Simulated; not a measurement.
Runs of the program on LaTe. It takes space group Fm-3m (No. 225, cubic). The conventional cell has a = 6.436 Å, b = 6.436 Å, c = 6.436 Å, α = 90.00°, β = 90.00°, γ = 90.00°. Around La (site symmetry m-3m) lie 6 Te at 3.22 Å. Te (site symmetry m-3m) is surrounded by 6 La at 3.22 Å.

| task | level | potentials or basis | spin | U | cell | k mesh | cutoff (eV) | smearing | search for lower states | moments locked | start of the occupations | double counting | hubbard projectors | basis error allowed | mesh quality | gap on the mesh (eV) | pressure (GPa) | moment (μB) |
| --- | --- | --- | --- | --- | --- | --- | --- | --- | --- | --- | --- | --- | --- | --- | --- | --- | --- | --- |
| single point | PBE | all-electron LAPW, scalar-relativistic | off | - | as given | 4 × 4 × 4 | 143 | fermi-dirac 0.04 eV | - | - | - | - | - | 0.003 eV/atom | coarse | none | 1.4 | - |
| relaxation of cell and atoms | PBE-LYP | all-electron LAPW, scalar-relativistic | collinear, random start, moments held on the sites | - | relaxed | 7 × 7 × 7 | - | fermi-dirac 0.1 eV | off | each atom's moment, at its start value | - | - | - | 0.001 eV/atom | not flagged | - | - | 0.06 |
| elastic constants | LDA | all-electron LAPW, Dirac moment of small components | collinear, ferromagnetic start | - | as given | 5 × 5 × 5 | 175 | fermi-dirac 0.01 eV | off | - | - | - | - | 0.001 eV/atom | coarse | none | -2.6 | (a) |
| relaxation of the atoms | LDA+U | all-electron LAPW, scalar-relativistic | off | La f U = 7 eV | atoms relaxed from: atoms moved at random, drawn with an rms of 0.15 Å | 4 × 4 × 4 | - | fermi-dirac 0.025 eV | - | - | auto | amf | ortho-atomic | 0.001 eV/atom | coarse | none | -2.6 | - |

Task: Fill in the values left out.

Result: (a) 0.21.

Caveats: some runs use coarse meshes; the k mesh is thin for a metal, which can move the energy by tens of meV per atom (some runs); the SCF stop doesn't bound the stress (some runs); each atom's moment is held at its typed value, so this isn't a free magnetic state (some runs); a metal's response needs a denser mesh (some runs); elastic constants of metals need much finer meshes, so these are rough (some runs); U is the effective U less J, on atomic orbitals that reach past the spheres (some runs); U without spin polarisation on a metal has little footing (some runs).

A k mesh can miss the band edges, and the runs leave out spin-orbit coupling on La, Te.

A gap of «none» marks a metal or a gap under the smearing width.

Wall times with 2 atoms in the input: PBE single point, 1 s; LDA+U relaxation, 42 s; LDA elastic-constant run, 46 s; PBE-LYP cell relaxation, 60 s. They ran on 2 threads of Intel Xeon 6975P-C (Granite Rapids) or Intel Xeon Platinum 8259CL (Skylake/Cascade Lake). Launch command of the longest: `dft run input.yaml --threads 2 --pin off --max-ram 6144MiB --backend cpu --events-out ev --progress --plain --runs-dir out`. This isn't a like-for-like benchmark. The hosts were shared, and the program was a development build.
